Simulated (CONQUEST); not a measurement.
The system is TlCl.

```
Tl Cl
1.0
     3.83400    0.00000    0.00000
     0.00000    3.83400    0.00000
     0.00000    0.00000    3.83400
Tl Cl
1 1
Direct
  0.01465 0.00856 0.01007
  0.49637 0.50706 0.50258
```

The cell isn't the ideal one: atoms moved at random, drawn with an rms of 0.05 Å.

Base run:

| Quantity | Value |
| --- | --- |
| Program | CONQUEST 1.3 |
| Functional | PBE |
| Potentials or basis | PseudoDojo NC PBE, DZ, grid cutoff 120 Ha |
| k mesh | 7 × 7 × 7 |
| Occupations | fermi-dirac, width 0.05 eV |
| Spin | no spin polarisation |

Its results: band gap on the k mesh 2.62 eV, indirect (least direct gap 2.63 eV); pressure 1.6 GPa; largest force 0.057 eV/Å.

Task: The run is repeated on the same cell with these changes: potentials or basis from PseudoDojo NC PBE, DZ, grid cutoff 120 Ha to PseudoDojo NC PBE, SZP, grid cutoff 120 Ha. What comes out?

Result: Band gap on the k mesh 2.74 eV, indirect (least direct gap 2.75 eV); pressure 1.3 GPa; largest force 0.041 eV/Å.

Caveats: the atomic basis is small; spin-orbit coupling is left out, which as a rule narrows the gap of such compounds by several tenths of an eV; an odd mesh through Γ misses points on the zone boundary, where band edges often lie; the basis of atomic orbitals isn't converged, which shifts pressures, moduli and gaps.

Of two timed runs behind this (PBE single point), the shorter took 13 s of wall time and the longer 15 s, on one thread of Intel Xeon Platinum 8488C (Sapphire Rapids). Launch command: `OMP_NUM_THREADS=1 Conquest`. The hosts were shared with other jobs.
